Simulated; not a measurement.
A calculation with the unnamed code. Plane-wave DFT: natural occupations of the f shells on orthogonalised atomic orbitals at the end of the run, rising, by spin; atoms or cell relaxed as the task says.

```
cell
1.0
    -2.7109    4.6954   -3.1505
     5.4218    0.0000   -3.1505
    -2.7109   -4.6954   -3.1505
Gd Na B Rh
3 1 5 9
Direct
  0.0000 0.0000 0.0000
  0.6667 0.6667 0.6667
  0.3333 0.3333 0.3333
  0.9994 0.6727 0.3285
  0.6667 0.3333 0.0000
  0.3333 0.0000 0.6667
  0.6667 0.0000 0.3333
  0.3333 0.6667 0.0000
  0.0000 0.3333 0.6667
  0.9911 0.5004 0.0106
  0.6667 0.1667 0.6667
  0.3307 0.8499 0.3232
  0.6601 0.6642 0.1661
  0.3333 0.3333 0.8333
  0.0024 0.9886 0.5140
  0.8398 0.3333 0.3330
  0.5000 0.0000 0.0000
  0.1688 0.6735 0.6708
```

Starting moments (μB): Gd number 1 7.67, Gd number 2 7.67, Gd number 3 7.67; others 0.

| quantity | value |
| --- | --- |
| cell charge | 0 e |
| spin | collinear |
| scf start | atoms |
| lower state search | off |
| functional | PBE |
| wave cutoff | 420 eV |
| k mesh | 4, 4, 4 |
| k shift | 0.5, 0.5, 0.5 mesh steps |
| gaussian smearing | 0.05 eV |
| task | relax atoms |

Q: How are the f shells occupied at the end?

A: 

```tsv
shell atom	shell element	shell spin	shell occupation 1 (e)	shell occupation 2 (e)	shell occupation 3 (e)	shell occupation 4 (e)	shell occupation 5 (e)	shell occupation 6 (e)	shell occupation 7 (e)
1	Gd	up	1	1	1	1	1	1	1
1	Gd	down	0.01	0.01	0.01	0.02	0.03	0.03	0.03
2	Gd	up	1	1	1	1	1	1	1
2	Gd	down	0.01	0.01	0.01	0.02	0.03	0.03	0.03
3	Gd	up	1	1	1	1	1	1	1
3	Gd	down	0.01	0.01	0.01	0.02	0.03	0.03	0.03
```

Caveats: Gd without a U keeps its half-filled shell, but its 4f levels lie too near the Fermi level; occupations loosely converged; open f or d shells may hold a state above the lowest; the supercell is small.

Wall-clock times: PBE single point (18 atoms), 15 s; PBE cell relaxation (6 atoms), 31 s; PBE relaxation (18 atoms), 9.1 min. They ran on 8 threads of Arm Neoverse V1. Launch command: `dft run input.yaml --threads 8 --pin off --max-ram 14336MiB --backend cpu --events-out ev --progress --plain --runs-dir out`. This isn't a like-for-like benchmark. The hosts were shared, and the program was a development build.
